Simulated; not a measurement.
## CuHgSBr single point

Input file of the program:

```yaml
crystal:
  lattice:
    - [10.085669, 0.0, 0.0]
    - [0.0, 9.254164, 0.0]
    - [0.0, 0.0, 4.169714]
  atoms:
    - { symbol: Hg, position: [0.25, 0.22347, 0.5] }
    - { symbol: Hg, position: [0.75, 0.77653, 0.5] }
    - { symbol: Br, position: [0.25, 0.9779, 0.0] }
    - { symbol: Br, position: [0.75, 0.0221, 0.0] }
    - { symbol: Hg, position: [0.5, 0.5, 0.5] }
    - { symbol: Hg, position: [0.0, 0.5, 0.5] }
    - { symbol: S, position: [0.4852, 0.2428, 0.5] }
    - { symbol: S, position: [0.5148, 0.7572, 0.5] }
    - { symbol: S, position: [0.9852, 0.7572, 0.5] }
    - { symbol: S, position: [0.0148, 0.2428, 0.5] }
    - { symbol: Br, position: [0.25, 0.5371, 0.0] }
    - { symbol: Br, position: [0.75, 0.4629, 0.0] }
    - { symbol: Cu, position: [0.5758, 0.2064, 0.0] }
    - { symbol: Cu, position: [0.4242, 0.7936, 0.0] }
    - { symbol: Cu, position: [0.0758, 0.7936, 0.0] }
    - { symbol: Cu, position: [0.9242, 0.2064, 0.0] }
  symmetry: { tolerance: 0.0003 }
kpoints:
  mp_grid: { grid: [3, 3, 6], shift: [0, 0, 0] }
magnetization:
  spin_polarized: false
scf:
  occupations: { method: fermi_dirac }
  lower_state_search: "off"
  max_iter: 200
hamiltonian:
  pseudopotentials: { kind: paw }
  xc: pbe
basis:
  ecutwfc: 420
  fft_grid_basis: typed
output:
  forces: true
  stress: true
  eigenvalues: true
  bader: true
  populations: true
  elf: true
  write_potential: true
  volumetric_format: npy
  dos:
    e_range: [-12, 8]
    de: 0.05
    projected: { site_lists: { Br: [Br], Cu: [Cu], Hg: [Hg], S: [S] } }
checkpoint:
  read: saved_state
```

The run starts from an earlier solution of this cell. 

Parts of the output:

```
SCF iter   1: F=—  Δρ=7.00e-4  dr2=1.99e-3
SCF iter   2: F=—  Δρ=5.94e-4  dr2=8.14e-4
SCF iter   3: F=—  Δρ=3.07e-4  dr2=3.98e-4
SCF iter   4: F=—  Δρ=1.19e-4  dr2=8.24e-5
SCF iter   5: F=—  Δρ=3.70e-5  dr2=1.05e-5
SCF iter   6: F=—  Δρ=1.75e-5  dr2=1.76e-6
SCF iter   7: F=-96499.9004 eV  Δρ=2.75e-6  dr2=6.53e-8
Free energy (F): -96499.9004 eV
Harris-Foulkes:  -96499.9004 eV  (|F-HF|=6.79e-8)
Internal energy: -96499.8965 eV  (E = F + TS)
E sigma→0 (E₀):  -96499.8984 eV
Entropy (-TS):   -0.0039 eV (-0.242 meV/atom)
Fermi energy:    7.9117 eV
--- Forces (eV/Å), atoms counted from 1 ---
  atom   1  Hg     0.0000    -0.0085     0.0000
  atom   2  Hg     0.0000     0.0085     0.0000
  atom   3  Br     0.0000    -0.2533     0.0000
  atom   4  Br     0.0000     0.2533     0.0000
  atom   5  Hg     0.0000     0.0000     0.0000
  atom   6  Hg     0.0000     0.0000     0.0000
  atom   7  S      0.6545    -0.2513     0.0000
  atom   8  S     -0.6545     0.2513     0.0000
  atom   9  S      0.6545     0.2513     0.0000
  atom  10  S     -0.6545    -0.2513     0.0000
  atom  11  Br     0.0000     0.2316     0.0000
  atom  12  Br     0.0000    -0.2316     0.0000
  atom  13  Cu    -0.1451     0.0316     0.0000
  atom  14  Cu     0.1451    -0.0316     0.0000
  atom  15  Cu    -0.1451    -0.0316     0.0000
  atom  16  Cu     0.1451     0.0316     0.0000
--- Stress (GPa, compression-positive) ---
        2.0187       0.0000       0.0000
        0.0000       1.9520       0.0000
        0.0000       0.0000      -0.5264
  P = ⅓ Tr σ = 1.1481 GPa (11.481 kbar)
--- Löwdin populations: 16 sites ---
  site symbol       q [e]
     0     Hg     18.9996
     1     Hg     18.9996
     2     Br      7.5052
     3     Br      7.5052
     4     Hg     18.9933
     5     Hg     18.9933
     6      S      6.6357
     7      S      6.6357
     8      S      6.6357
     9      S      6.6357
    10     Br      7.6568
    11     Br      7.6568
    12     Cu     18.4653
    13     Cu     18.4653
    14     Cu     18.4653
    15     Cu     18.4653
  spilling = 0.0062 (of n_electrons = 208.0000)
--- Bader charges: 16 sites ---
  site symbol  charge [e]  shift [e]
     0     Hg      0.5412     0.0054
     1     Hg      0.5412     0.0054
     2     Br     -0.4961     0.0008
     3     Br     -0.4961     0.0008
     4     Hg      0.5471     0.0052
     5     Hg      0.5470     0.0052
     6      S     -0.5059     0.0050
     7      S     -0.5059     0.0050
     8      S     -0.5059     0.0050
     9      S     -0.5059     0.0050
    10     Br     -0.5818     0.0000
    11     Br     -0.5818     0.0000
    12     Cu      0.5008     0.0000
    13     Cu      0.5008     0.0000
    14     Cu      0.5008     0.0000
    15     Cu      0.5008     0.0000
```

Origin: a database entry at a rescaled volume.

Timing: the run behind this (16 atoms in its input) took 4.3 min on one thread (processor not recorded). The program was a development build.
